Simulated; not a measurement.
ZrMo2: reading a single point

```yaml
crystal:
  lattice:
    - [0.00000, 3.81781, 3.81781]
    - [3.81781, 0.00000, 3.81781]
    - [3.81781, 3.81781, 0.00000]
  atoms:
    - { symbol: Mo, position: [0.62500, 0.62500, 0.62500] }
    - { symbol: Mo, position: [0.12500, 0.62500, 0.62500] }
    - { symbol: Mo, position: [0.62500, 0.62500, 0.12500] }
    - { symbol: Mo, position: [0.62500, 0.12500, 0.62500] }
    - { symbol: Zr, position: [0.00000, 0.00000, 0.00000] }
    - { symbol: Zr, position: [0.25000, 0.25000, 0.25000] }
```

Single point with PBE, no spin polarisation. Cutoff 420 eV, PAW datasets, 8×8×8 Γ-centred k mesh, fermi-dirac filling (width 0.1 eV).

Question: Describe some of the short contacts.

Answer: Mo–Mo at 2.70 Å: least valence density 0.39 e/Å³ and ELF 0.27 there. Mo–Zr at 3.17 Å: least valence density 0.20 e/Å³ and ELF 0.25 there. Zr–Zr at 3.31 Å: least valence density 0.14 e/Å³ and ELF 0.16 there. These are pseudo-fields; inside the PAW spheres they differ from the all-electron ones.

Question: Is there a gap?

Answer: It is a metal, with about 3.7 states/eV a cell as the mean within 0.25 eV of the Fermi level, mostly Mo d (57 %) and Zr d (28 %).

Question: Which element gives electrons and which takes them?

Answer: Bader charges in e: Zr +1.28, Mo -0.64. In the mean Zr gives up most and Mo takes most.

Question: What does the stress say?

Answer: The pressure is -1.9 GPa (compression positive), so with the atoms held at these fractions the cell would first shrink.

Origin: a database entry at a rescaled volume.

Cost: the run behind this (6 atoms in its input) took 49 s of wall time on one thread (processor not recorded). The program was a development build.
